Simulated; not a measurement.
**ZrCl2: how settings move the results**

An exercise on one series of results from a longer session: the logs are not shown, and one member is left open.

Computed with an electronic-structure code (DFT PBE, scalar-relativistic, plane waves, PAW, unless a step's input says otherwise).

### The structure to begin with

It takes space group R3m (No. 160, trigonal). The conventional cell has a = 3.382 Å, b = 3.382 Å, c = 19.380 Å, α = 90.00°, β = 90.00°, γ = 120.00°. Zr (site symmetry 3m) has 6 Cl at 2.58 to 2.59 Å as nearest neighbours. Cl (site symmetry 3m) has 3 Zr at 2.59 Å as nearest neighbours. Cl (site symmetry 3m) is surrounded by 3 Zr at 2.58 Å.

As a file:

```
Zr Cl
1.0
     1.69100    0.97630    6.46000
    -1.69100    0.97630    6.46000
     0.00000   -1.95260    6.46000
Zr Cl
1 2
Direct
  0.00000 0.00000 0.00000
  0.57900 0.57900 0.57900
  0.75400 0.75400 0.75400
```

Source of the structure: the Crystallography Open Database. It is taken as it stands there.

### The base input

input.yaml

```yaml
crystal:
  lattice:
    - [1.6910004513, 0.9762995657, 6.46]
    - [-1.6910004513, 0.9762995657, 6.46]
    - [0.0, -1.9525991315, 6.46]
  atoms:
    - { symbol: Zr, position: [0.0, 0.0, 0.0] }
    - { symbol: Cl, position: [0.579, 0.579, 0.579] }
    - { symbol: Cl, position: [0.754, 0.754, 0.754] }
basis:
  ecutwfc: 420
kpoints:
  mp_grid: { grid: [9, 9, 9] }
hamiltonian:
  xc: pbe
scf:
  occupations: { method: gaussian, width: 0.02 }
output:
  forces: true
  stress: true
  eigenvalues: true
  populations: true
```

It was run beforehand and gave: -2115.9408 eV/atom at zero smearing, pressure 2.82 GPa, largest force 0.160 eV/Å, gap on the mesh 0.88 eV, in 7 SCF cycles and 9.8 s.

Set-up of the first run:

input.yaml

```yaml
crystal:
  lattice:
    - [1.6910004513, 0.9762995657, 6.46]
    - [-1.6910004513, 0.9762995657, 6.46]
    - [0.0, -1.9525991315, 6.46]
  atoms:
    - { symbol: Zr, position: [0.0, 0.0, 0.0] }
    - { symbol: Cl, position: [0.579, 0.579, 0.579] }
    - { symbol: Cl, position: [0.754, 0.754, 0.754] }
basis:
  ecutwfc: 420
kpoints:
  mp_grid: { grid: [3, 3, 3] }
hamiltonian:
  xc: pbe
scf:
  occupations: { method: gaussian, width: 0.02 }
output:
  forces: true
  stress: true
  eigenvalues: true
```

Among the steps run: K-point mesh set to 3×3×3; K-point mesh set to 6×6×6; K-point mesh set to 12×12×12.

One of the session's tables, all rows but one given; the rest of the session is left out.

It belongs to the step «What the k-point mesh changes». 

```
    mesh  ΔE (meV/atom)  pressure (GPa)  largest change of a force component (eV/Å)  gap on the mesh (eV)
   3×3×3           18.3            3.12                                       0.058                 1.216
   6×6×6              ?               ?                                           ?                     ?
   9×9×9           0.00            2.82                                       0.000                 0.876
12×12×12           0.00            2.82                                       0.000                 0.929
```

Q: Estimate the row for 6×6×6 from the others.

As computed: ΔE (meV/atom): 0.34; pressure (GPa): 2.83; largest change of a force component (eV/Å): 0.003; gap on the mesh (eV): 0.978. In the column «ΔE (meV/atom)» it lies between 12×12×12 (0.00) and 3×3×3 (18.3).

Timing: 5 of the runs behind this (PBE single point; inputs of 3 atoms) took 1.1 to 17 s of wall time each (median 3.2 s), on 2 threads (processor not recorded). The program was a development build.
